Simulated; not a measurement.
A plane-wave DFT run (scalar-relativistic PAW potentials unless the input names others): input and command.

```yaml
crystal:
  lattice:
    - [3.6542083364, 0.0, 0.0]
    - [-1.8271041682, 3.16463725, 0.0]
    - [0.0, 0.0, 33.2879537358]
  atoms:
    - { symbol: S, position: [0.5827162224, 0.4172837776, 0.50639465] }
    - { symbol: Zr, position: [0.916247162, 0.083752838, 0.5569983209] }
    - { symbol: S, position: [0.2495730566, 0.7504269434, 0.5994384965] }
    - { symbol: S, position: [0.5856731561, 0.4143268439, 0.6835418536] }
    - { symbol: Zr, position: [0.9190314768, 0.0809685232, 0.727269959] }
    - { symbol: S, position: [0.2523624729, 0.7476375271, 0.7709847294] }
basis:
  ecutwfc: 420
kpoints:
  mp_grid: { grid: [12, 12, 1] }
hamiltonian:
  xc: pbe
  dispersion: d3bj
scf:
  occupations: { method: gaussian, width: 0.1 }
  lower_state_search: standard
output:
  forces: true
  eigenvalues: true
  stress: true
efield:
  axis: 3
  dipole_correction: true
  ramp_width: 0.04
```

```bash
dft run input.yaml --threads 4 --pin off --max-ram 10240MiB --backend cpu --events-out ev --progress --plain --runs-dir out
```

Abridged log:
```
Pseudopotentials: kind: paw
Pseudopotential: S, paw, valence charge 6, recommended cutoff 420 eV (normal)
Pseudopotential: Zr, paw, valence charge 12, recommended cutoff 420 eV (normal)
Functional definition: PBE
Crystal: 6 atoms, lattice volume = 384.950 Å³
Basis set: ecut = 420 eV, 7407 PW (Γ), exchange–correlation on 50×50×450 points (8 copies of the dense FFT grid, shifted against one another)
Bands: 30, of which v1, the nominal top of the filled ones, is band 24 counted from 1 (23 counted from 0)
Symmetry: 2 space group operations
Space group: Cm (ITA 8), of the structure as read, at distance tolerance 7.3e-5 Å
k-points: 43 of 144 (time reversal used)
Initial density: superposition of atomic densities (neutral atoms: chi_scale 0, normalization atom), corrected by the library's trained network
Initial wavefunctions: pseudopotential atomic-orbital guess
Functional: x = pbe(κ = 0.804, μ = 0.21951497), c = pbe(β = 0.06672455)
SCF iter   1: F=—  HF=-11986.800025 eV  |F-HF|=—  |Δ(HF+E_count)|=         —  Δρ=1.13e-3  dr2=4.00e-2  ethr=1.77e-3  p=0.034 e·Å  D=1.58e-2 V/Å  ΔV_dip=-0.53 eV  dr2_dipole=2.15e-3  V_vac-E_F(+/−)=5.55/6.07 eV  ⟨swp⟩=7.0  Hψ=6525  notcnv=0
efield: sawtooth ramp at fractional position 0.1187 (placed from the atoms, in the widest stretch of the axis that holds none; the zero of the levels goes with the place), width 0.0400; the density the first Hamiltonian is built on has a dipole p = 0.034 e·Å; the dipole correction subtracts the counter field D = 1.58e-2 V/Å, which shifts the + side's vacuum level by -0.53 eV against the − side's; the planar-averaged density in the ramp window peaks in size at 1.7e-6 e/Å³
SCF iter   2: F=—  HF=-11986.796951 eV  |F-HF|=—  |Δ(HF+E_count)|=   3.07e-3  Δρ=1.04e-3  dr2=2.15e-2  ethr=8.34e-5  p=0.048 e·Å  D=2.27e-2 V/Å  ΔV_dip=-0.76 eV  dr2_dipole=5.30e-4  V_vac-E_F(+/−)=5.53/6.28 eV  ⟨swp⟩=2.0  Hψ=1823  notcnv=0
SCF iter   3: F=—  HF=-11986.794902 eV  |F-HF|=—  |Δ(HF+E_count)|=   2.05e-3  Δρ=3.78e-4  dr2=1.36e-3  ethr=4.48e-5  p=0.044 e·Å  D=2.05e-2 V/Å  ΔV_dip=-0.68 eV  dr2_dipole=1.48e-4  V_vac-E_F(+/−)=5.54/6.22 eV  ⟨swp⟩=2.0  Hψ=1482  notcnv=0
SCF iter   4: F=—  HF=-11986.795365 eV  |F-HF|=—  |Δ(HF+E_count)|=   4.63e-4  Δρ=2.16e-4  dr2=6.18e-4  ethr=2.82e-6  p=0.049 e·Å  D=2.29e-2 V/Å  ΔV_dip=-0.76 eV  dr2_dipole=4.00e-5  V_vac-E_F(+/−)=5.53/6.29 eV  ⟨swp⟩=2.1  Hψ=1788  notcnv=0
SCF iter   5: F=—  HF=-11986.795437 eV  |F-HF|=—  |Δ(HF+E_count)|=   7.20e-5  Δρ=8.28e-5  dr2=4.69e-5  ethr=1.29e-6  p=0.048 e·Å  D=2.26e-2 V/Å  ΔV_dip=-0.75 eV  dr2_dipole=4.69e-6  V_vac-E_F(+/−)=5.55/6.31 eV  ⟨swp⟩=2.0  Hψ=1680  notcnv=0
SCF iter   6: F=—  HF=-11986.795456 eV  |F-HF|=—  |Δ(HF+E_count)|=   1.89e-5  Δρ=4.03e-5  dr2=2.53e-5  ethr=9.78e-8  p=0.049 e·Å  D=2.30e-2 V/Å  ΔV_dip=-0.77 eV  dr2_dipole=4.89e-6  V_vac-E_F(+/−)=5.55/6.32 eV  ⟨swp⟩=2.0  Hψ=1942  notcnv=0
SCF iter   7: F=—  HF=-11986.795453 eV  |F-HF|=—  |Δ(HF+E_count)|=   2.55e-6  Δρ=1.53e-5  dr2=1.56e-6  ethr=5.28e-8  p=0.049 e·Å  D=2.29e-2 V/Å  ΔV_dip=-0.76 eV  dr2_dipole=1.83e-8  V_vac-E_F(+/−)=5.56/6.32 eV  ⟨swp⟩=2.0  Hψ=1664  notcnv=0
SCF iter   8: F=—  HF=-11986.795454 eV  |F-HF|=—  |Δ(HF+E_count)|=   1.32e-6  Δρ=4.94e-6  dr2=2.95e-7  ethr=3.25e-9  p=0.049 e·Å  D=2.28e-2 V/Å  ΔV_dip=-0.76 eV  dr2_dipole=1.52e-10  V_vac-E_F(+/−)=5.56/6.32 eV  ⟨swp⟩=2.1  Hψ=1820  notcnv=0
SCF iter   9: F=-11986.795454 eV  HF=-11986.795454 eV  |F-HF|=2.67e-8  |Δ(HF+E_count)|=   8.29e-9  Δρ=2.01e-6  dr2=5.34e-8  ethr=2.08e-10  p=0.049 e·Å  D=2.28e-2 V/Å  ΔV_dip=-0.76 eV  dr2_dipole=5.80e-10  V_vac-E_F(+/−)=5.56/6.32 eV  ⟨swp⟩=11.2  Hψ=6051  notcnv=0
SCF 1 converged in 9 iterations: F = -11986.795454 eV  dr2 = 5.34e-8
SCF converged after 9 iterations
Free energy (F): -11986.795454 eV
Harris-Foulkes:  -11986.795454 eV  (|F-HF|=2.67e-8)
Internal energy: -11986.795449 eV  (E = F + TS)
E sigma→0 (E₀):  -11986.795452 eV
Entropy (-TS):   -0.000005 eV (-0.001 meV/atom)
Fermi energy:    -1.137416 eV
Dipole field:    D = 0.022839 V/Å  (p = 0.048588 e·Å, saw-weighted, corrected)
Work function:   Φ+ = 5.5633 eV   Φ− = 6.3235 eV
Levels:          The Fermi level and band energies are counted from a zero that moves with the ramp; work functions are not
  E_disp       = -1.786705  (pairwise vdW)
--- Forces (eV/Å), atoms counted from 1 ---
  atom   1  S      0.00143673    -0.00082949     1.93834566
  atom   2  Zr     0.00147755    -0.00085307    -1.98181615
  atom   3  S     -0.00053501     0.00030889     0.01859456
  atom   4  S     -0.00113517     0.00065539     0.04682357
  atom   5  Zr    -0.00067518     0.00038982    -0.01785634
  atom   6  S     -0.00056866     0.00032832    -0.00409358
--- Stress (GPa, compression-positive) ---
       -0.718948       0.001029      -0.006591
        0.001029      -0.717759       0.003806
       -0.006591       0.003806      -1.321415
  P = ⅓ Tr σ = -0.9194 GPa (-9.194 kbar)
```

Apart from outputs and empty bands, the input differs from a reference run on usual settings in scf.lower_state_search: not typed → "standard". The reference, at the same geometry (not necessarily relaxed), gave pressure -0.92 GPa (averaged over a cell that holds vacuum), largest force 1.982 eV/Å, gap on the mesh 0.49 eV. This run converged in 9 SCF iterations (reference: 9) with an energy at zero smearing within 0.01 meV/atom of the reference's, pressure -0.92 GPa (averaged over a cell that holds vacuum), largest force 1.982 eV/Å, gap on the mesh 0.49 eV.

It took 14 s on 4 threads of Arm Neoverse V1 (shared host), peak memory 0.86 GiB.